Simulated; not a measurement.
## CdGa2Se4 (I-4)

Level of theory: DFT PBE, scalar-relativistic, plane waves, PAW.

Settings: cutoff 420 eV, Γ-centred mesh 8×8×8 on the computed 7-atom cell, Gaussian smearing of 0.02 eV; no spin polarisation.

The structure is relaxed at this level of theory with its symmetry kept. Whether it is the stable form of this composition wasn't checked.

```cif
data_structure
_symmetry_space_group_name_H-M 'P 1'
_symmetry_Int_Tables_number 1
_cell_length_a 6.8812
_cell_length_b 6.8812
_cell_length_c 6.8812
_cell_angle_alpha 129.527
_cell_angle_beta 129.527
_cell_angle_gamma 74.163
_cell_volume 189.01
loop_
_atom_site_label
_atom_site_type_symbol
_atom_site_fract_x
_atom_site_fract_y
_atom_site_fract_z
_atom_site_occupancy
Cd1 Cd 0.00000 0.00000 0.00000 1
Ga1 Ga 0.75000 0.25000 0.50000 1
Ga2 Ga 0.50000 0.50000 0.00000 1
Se1 Se 0.39946 0.41035 0.53413 1
Se2 Se 0.58965 0.12378 0.98911 1
Se3 Se 0.87622 0.86533 0.46587 1
Se4 Se 0.13467 0.60054 0.01089 1
```

```
Space group                                                       : I-4 (No. 82)
Volume per atom                                                   : 27.00 Å³
Formation energy from the elements' standard states (uncorrected) : -0.627 eV/atom
Kohn–Sham band gap                                                : 1.34 eV
Löwdin character of the top 1 eV of the valence band              : Se 4p 91 %
Löwdin character of the lowest 1 eV of the conduction band        : Se 4p 37 %, Ga 4s 25 %, Cd 5s 17 %, Se 4s 10 %, Ga 4p 7 %
Bader charges (e)                                                 : Cd (1 in the cell) 0.71, Ga (1 in the cell) 0.97, Ga (1 in the cell) 0.97, Se (4 in the cell) -0.66
```

Cost: 4 timed runs behind this (inputs of 2 to 7 atoms) took 9.8 s to 6.1 min of wall time each, on 1 to 2 threads of Arm Neoverse V1 (where recorded). Of these: PBE single point, 6.1 min on 2 threads. Launch command of the longest: `dft run input.yaml --threads 2 --pin off --max-ram 5120MiB --backend cpu --events-out ev --progress --plain --runs-dir out`. Some hosts were shared, so the times are rough. The program was a development build.
